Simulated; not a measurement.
# Computed properties of AlP (P6_3mc)

All numbers come from an electronic-structure code. The values are computed, spin-unpolarised, and not measurements.

Structure: a 4-atom cell of AlP (P6_3mc) from a materials database, at its r2SCAN minimum. It is hexagonal, P6_3mc (No. 186); conventional cell a = 3.867 Å, c = 6.352 Å, 20.56 Å³ an atom. Around Al lie 4 P at 2.37–2.38 Å; around P lie 4 Al at 2.37–2.38 Å.

Relaxed lattice by functional, symmetry kept:

| functional | k mesh | a (Å) | c (Å) | volume (Å³/atom) |
| --- | --- | --- | --- | --- |
| PBE | 12×12×4 | 3.888 | 6.381 | 20.88 |
| r2SCAN | 12×12×4 | 3.867 | 6.352 | 20.56 |
| PBEsol | 12×12×4 | 3.861 | 6.339 | 20.46 |
| LDA | 12×12×4 | 3.834 | 6.298 | 20.05 |
| HSE06 | 6×6×4 | 3.868 | 6.341 | 20.54 |

Band edges at fixed r2SCAN geometry:

| level | k mesh | gap (eV) | kind | edges | least direct gap (eV) | rough cost |
| --- | --- | --- | --- | --- | --- | --- |
| LDA | 12×12×4 | 1.81 | indirect | Γ → M | 2.26 | 4 core-seconds |
| PBE | 12×12×4 | 1.95 | indirect | Γ → M | 2.41 | 5 core-seconds |
| r2SCAN | 12×12×4 | 2.30 | indirect | Γ → M | 2.91 | 8 core-seconds |
| r2SCANh | 6×6×4 | 2.79 | indirect | Γ → M | 3.42 | 120 core-seconds |
| HSE06 | 6×6×4 | 2.67 | indirect | Γ → M | 3.23 | 90 core-seconds |
| DDH-PBE0 | 6×6×4 | 2.63 | indirect | Γ → M | 3.13 | 110 core-seconds |
| PBE0 | 6×6×4 | 3.35 | indirect | Γ → M | 3.91 | 90 core-seconds |
| G0W0@PBE (245 empty bands, 120 eV, 6×6×2) | 6×6×2 | 2.72 | – | Γ → M (mesh) | – | 90 core-seconds |
| G0W0@PBE (609 empty bands, 220 eV, 6×6×2) | 6×6×2 | 2.81 | – | Γ → M (mesh) | – | 14 core-minutes |

PBE: smearing of 0.02 eV; the others have fixed occupations.
Wave cutoffs: 420 eV, 500 eV (r2SCAN, r2SCANh). Set aside, since their points miss a band edge that the other levels read or their mesh is too coarse: LC-ωPBE.
The G0W0 gap is PBE's gap over the path plus the quasiparticle shift read on the mesh. The G0W0 figures hold for the stated bands, cutoff and mesh and aren't extrapolated.
Costs come from shared machines and give only the order; PBE's includes the band path. The runs had 2 threads of AMD EPYC 9R45 96-Core Processor (Zen 5), with other jobs on the host.

With HSE06 the valence top lies at Γ and the conduction bottom at M, 2.67 eV higher; the smallest vertical gap, at Γ, is 3.23 eV. With r2SCAN, at Γ the top three valence levels group as 2+1 from the top, spread over 126 meV.

Set against the finite-basis gap of 2.81 eV from G0W0@PBE (609 empty bands, 220 eV, 6×6×2), the closest functional is r2SCANh, which differs by -0.02 eV, at about 14 times r2SCAN's cost; G0W0 itself took about 100 times r2SCAN's cost. The others: HSE06 -0.14, DDH-PBE0 -0.18, r2SCAN -0.51, PBE0 +0.54, PBE -0.86, LDA -1.00 eV. The yardstick still moved by +0.09 eV in its last step of bands and cutoff, so this order can change. r2SCAN covers 49 % of the step from PBE to HSE06, while HSE06 needs about 11 times r2SCAN's cost (on a coarser mesh). All these functionals give a gap of the same kind, indirect.

r2SCAN (ground state on 6×6×4): The electronic dielectric tensor ε∞ is 7.28 along x and y, 7.58 along z. Born charges, averaged over directions: Al +2.25, P -2.25 e. PBE (ground state on 6×6×4): ε∞: 8.04 along x and y, 8.40 along z. Born charges, averaged over directions: Al +2.24, P -2.24 e.

The meshes of the hybrids are coarse, so their gaps aren't converged to the digits shown.

The splittings at Γ are without spin-orbit coupling, which regroups them where it is of like size or larger.
